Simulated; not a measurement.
Method: DFT PBE+D3(BJ), scalar-relativistic, plane waves, PAW. Settings: cutoff 420 eV, Γ-centred meshes spaced at most about 0.3 Å⁻¹, and about 0.25 Å⁻¹ or finer for metals (2π included), Gaussian smearing. No spin polarisation.

These are static total energies at zero pressure.

Question: Which of these relaxed structures of WO2 is the lowest in energy?
A.

```xyz
6
Lattice="4.9761 0.0000 0.0000 0.0000 4.9761 0.0000 0.0000 0.0000 2.6900" Properties=species:S:1:pos:R:3 pbc="T T T"
W     2.4880    2.4880    0.0000
W     0.0000    0.0000    1.3450
O     3.5822    3.5822    1.3450
O     1.0941    3.8820    0.0000
O     1.3939    1.3939    1.3450
O     3.8820    1.0941    0.0000
```

B.

```xyz
3
Lattice="3.0859 0.0000 0.0000 -1.5429 2.6724 0.0000 0.0000 0.0000 5.0093" Properties=species:S:1:pos:R:3 pbc="T T T"
W     0.0000    0.0000    3.2025
O     0.0000    0.0000    4.9057
O     0.0000    1.7816    2.2172
```

C.

```xyz
3
Lattice="1.4422 0.8327 5.2189 -1.4422 0.8327 5.2189 0.0000 -1.6654 5.2189" Properties=species:S:1:pos:R:3 pbc="T T T"
W     0.0000    0.0000    0.0000
O     0.0000    0.0000    6.4232
O     0.0000    0.0000    9.2334
```

Answer: A. The next of these, C, lies 0.35 eV/atom higher. Forms: A rutile type, P4_2/mnm; C R-3m; B P3m1. Counting O atoms around W (those within 1.25 times the shortest such distance or 1.15 times the sum of covalent radii; a plus sign parts nearer from farther groups): A has W 6; C has W 6; B has W 1+3. Origin: A, reached from a Materials Project cell; B and C, invented.

These runs have no spin–orbit coupling, which can matter for W. A magnetic state wasn't ruled out in cells without spin, among them P4_2/mnm, R-3m. Cells relaxed within their symmetry can be saddle points. Some structure types and database cells were kept out of the candidates from the start, so a known form may be missing.
